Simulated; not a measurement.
TiAl3: the effect of functional

The system is TiAl3.

```
Ti Al
1.0
    -1.87209    1.87209    4.19328
     1.87209   -1.87209    4.19328
     1.87209    1.87209   -4.19328
Ti Al
1 3
Direct
  0.00000 0.00000 0.00000
  0.25000 0.75000 0.50000
  0.75000 0.25000 0.50000
  0.50000 0.50000 0.00000
```

The cell comes from a database or a generator and needn't be the stable form of this composition.

The cell isn't the ideal one: volume scaled by 0.94.

Alike in all runs:

- Program: an electronic-structure code
- Task: single point
- Potentials or basis: all-electron LAPW, scalar-relativistic
- Basis error allowed: 0.002 eV/atom
- k mesh: 10 × 10 × 10
- Occupations: fermi-dirac, width 0.05 eV
- Spin: no spin polarisation

```csv
functional,cutoff,pressure (GPa)
LDA,206 eV (chosen from the basis error),3.7
PBEsol,205 eV (chosen from the basis error),7.1
r2SCAN,205 eV (chosen from the basis error),?
```

Problem. What does the run with functional r2SCAN give?

Solution. Pressure 8.2 GPa.

Wall times with 4 atoms in the input: PBEsol single point, 15 s; LDA single point, 17 s; r2SCAN single point, 17 s. They ran on 2 threads of Arm Neoverse V2. Each time covers all that its run computed. The hosts were shared, so the times are rough. The program was a development build.
